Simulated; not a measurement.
BaSn: distorted cells

These are results of DFT PBEsol, scalar-relativistic, plane waves, PAW, not measurements.

Cutoff 420 eV; k points 8×8×8 on the computed 4-atom cell (Γ-centred); Gaussian smearing, width 0.05 eV; no spin polarisation.

Reference cell:

```
CELL_PARAMETERS angstrom
2.65500 -6.24250 0.00000
2.65500 6.24250 0.00000
0.00000 0.00000 4.65000
ATOMIC_POSITIONS crystal
Ba 0.86800 0.13200 0.75000
Ba 0.13200 0.86800 0.25000
Sn 0.57500 0.42500 0.75000
Sn 0.42500 0.57500 0.25000
```

Each variant moves atoms of this cell by the vectors given, if any (Å), and then applies a symmetric strain (tensor components, Cartesian axes). The reference cell isn't relaxed at this level. Energies are per atom at zero smearing, counted from the lowest variant. Pressure is positive in compression.

1. strain (xx yy zz yz xz xy, %) -4.45 -2.59 -3.73 0.00 0.00 0.00; moves: Ba1 (0.000, 0.085, 0.000); Ba2 (0.000, -0.085, 0.000); Sn3 (0.000, 0.003, 0.000); Sn4 (0.000, -0.003, 0.000)
2. strain (xx yy zz yz xz xy, %) 5.23 5.53 2.38 0.00 0.00 0.00; moves: Ba1 (0.000, 0.282, 0.000); Ba2 (0.000, -0.282, 0.000); Sn3 (0.000, 0.213, 0.000); Sn4 (0.000, -0.213, 0.000)
3. strain (xx yy zz yz xz xy, %) -1.27 4.06 -2.60 0.00 0.00 0.00; moves: Ba1 (0.000, -0.354, 0.000); Ba2 (0.000, 0.354, 0.000); Sn3 (0.000, 0.005, 0.000); Sn4 (0.000, -0.005, 0.000)
4. strain (xx yy zz yz xz xy, %) -4.05 -4.78 -2.92 0.00 0.00 0.00; moves: Ba1 (0.000, 0.204, 0.000); Ba2 (0.000, -0.204, 0.000); Sn3 (0.000, 0.057, 0.000); Sn4 (0.000, -0.057, 0.000)

Task: Order the variants by energy, lowest first.

Result: 1 (0.0 meV/atom), 4 (32.0 meV/atom), 3 (99.5 meV/atom), 2 (127.9 meV/atom).

Task: Order them by pressure, highest first.

Result: 4 (4.22 GPa), 1 (3.79 GPa), 3 (1.98 GPa), 2 (-2.74 GPa).

Timing: 4 timed runs behind this (PBEsol single point; inputs of 4 atoms) took 54 to 64 s of wall time each, on one thread (processor not recorded). The program was a development build.
